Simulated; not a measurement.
Relaxing YCo2Ge2

The calculation used DFT PBE, scalar-relativistic, plane waves, PAW. Cutoff 420 eV, Γ-centred k mesh, Gaussian smearing, no spin polarisation in the final step.

The start is a database structure of YCo2Ge2, space group I4/mmm (No. 139).

```yaml
crystal:
  lattice:
    - [-1.96539, 1.96539, 5.02550]
    - [1.96539, -1.96539, 5.02550]
    - [1.96539, 1.96539, -5.02550]
  atoms:
    - { symbol: Y, position: [0.00000, 0.00000, 0.00000] }
    - { symbol: Co, position: [0.75000, 0.25000, 0.50000] }
    - { symbol: Co, position: [0.25000, 0.75000, 0.50000] }
    - { symbol: Ge, position: [0.62888, 0.62888, 0.00000] }
    - { symbol: Ge, position: [0.37112, 0.37112, 0.00000] }
```

Steps on the 14×14×14 mesh (5 atoms). 4 of 5 steps are shown, and the free energy counts from the last. Trial steps that were taken back and renewals of the plane-wave basis can be among the rows.

```json
{"step": "1", "ΔF (meV/atom)": "4.2", "V (Å³/atom)": "15.53", "P (GPa)": "3.41", "largest force component (eV/Å)": "0.290"}
{"step": "2", "ΔF (meV/atom)": "0.6", "V (Å³/atom)": "15.86", "P (GPa)": "0.43", "largest force component (eV/Å)": "0.190"}
{"step": "3", "ΔF (meV/atom)": "0.2", "V (Å³/atom)": "15.88", "P (GPa)": "0.05", "largest force component (eV/Å)": "0.060"}
{"step": "5", "ΔF (meV/atom)": "0.0", "V (Å³/atom)": "15.88", "P (GPa)": "0.01", "largest force component (eV/Å)": "0.000"}
```

A final relaxation ran on a 14×14×14 mesh. The relaxed crystal, I4/mmm (No. 139):

```cif
data_structure
_symmetry_space_group_name_H-M 'I4/mmm'
_symmetry_Int_Tables_number 139
_cell_length_a 3.9553
_cell_length_b 3.9553
_cell_length_c 10.1480
_cell_angle_alpha 90.000
_cell_angle_beta 90.000
_cell_angle_gamma 90.000
_cell_volume 158.76
loop_
_atom_site_label
_atom_site_type_symbol
_atom_site_symmetry_multiplicity
_atom_site_Wyckoff_symbol
_atom_site_fract_x
_atom_site_fract_y
_atom_site_fract_z
_atom_site_occupancy
Y1 Y 2 a 0.00000 0.00000 0.00000 1
Co1 Co 4 d 0.00000 0.50000 0.25000 1
Ge1 Ge 4 e 0.50000 0.50000 0.12791 1
```

```yaml
Volume_per_atom: 15.88 Å³
Density: 7.36 g/cm³
Energy_over_the_elements: -0.61 eV/atom
Gap_on_the_14×14×14_mesh: 0 eV (a metal)
```

Energies over the elements count from the elements' standard structures at the same level, with no empirical corrections.

The final run used a 14×14×14 mesh on its 5-atom cell and 0.10 eV smearing. For metals, differences of a few meV/atom aren't resolved.

Symmetry constrained the relaxation, so the result can be a saddle point.

Cost: 2 runs of about 4.9 core-minutes in all, on Arm Neoverse V2 (shared hosts).